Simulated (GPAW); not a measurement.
The system is Te2Mo.

```xyz
6
Lattice="3.5182 0.0000 0.0000 -1.7591 3.0469 0.0000 0.0000 0.0000 13.9736" Properties=species:S:1:pos:R:3 pbc="T T T"
Te    1.7591    1.0156    5.2960
Te    0.0000    2.0312   12.2828
Te    1.7591    1.0156    1.6908
Te    0.0000    2.0312    8.6776
Mo    1.7591    1.0156   10.4802
Mo    0.0000    2.0312    3.4934
```

* Program: GPAW 26.7.0
* Task: relaxation of cell and atoms
* Functional: mBEEF
* Potentials or basis: GPAW PAW data sets (gpaw-data 1.2.1)
* Cutoff: 600 eV
* Basis: pw
* k mesh: 5 × 5 × 2
* Occupations: fermi-dirac, width 0.05 eV
* Spin: no spin polarisation

At the start: pressure -1.7 GPa; volume 24.96 Å³/atom.

Question: Where does the relaxation end?

Answer: Over 13 steps the energy falls by 36.1 meV/atom and the volume is 28.68 Å³/atom (+14.9 %); space group P6_3/mmc (No. 194, to 0.05 Å).

The path:
```
step  energy change (eV)  largest force (eV/Å)  pressure (GPa)  volume (Å³)
   1              0.0000                0.6369           -1.72       149.79
   2             -0.0228                0.4861           -1.02       149.50
   3             -0.0521                0.0239            1.09       148.82
   4             -0.0546                0.0286            1.05       148.97
   5             -0.1289                0.0326            0.45       154.20
   6             -0.1762                0.0030            0.19       159.55
   7             -0.2029                0.0355            0.00       165.05
   8             -0.2132                0.0318           -0.21       170.14
   9             -0.2143                0.0158           -0.31       171.71
  10             -0.2149                0.0100           -0.32       172.41
  11             -0.2158                0.0004           -0.29       172.95
  12             -0.2166                0.0055           -0.18       172.90
  13             -0.2169                0.0051           -0.07       172.11
```

Final structure:
```
Te Mo
1.0
     3.50004    0.00000    0.00000
    -1.75002    3.03112    0.00000
     0.00000    0.00000   16.22286
Te Mo
4 2
Direct
  0.66667 0.33333 0.35946
  0.33333 0.66667 0.85946
  0.66667 0.33333 0.14054
  0.33333 0.66667 0.64054
  0.66667 0.33333 0.75000
  0.33333 0.66667 0.25000
```

Caveat: the k mesh is coarse; the real-space grid changes only in steps as the cell moves; the PAW data sets were made with another functional, which shifts forces and pressure a little; the volume moved by +15 % from the deposited cell, more than functionals usually miss.

Cost: the mBEEF cell relaxation behind this (6 atoms in its input) took 28 min of wall time on one thread of Intel Xeon Platinum 8375C (Ice Lake). The host was shared, so the time is rough.
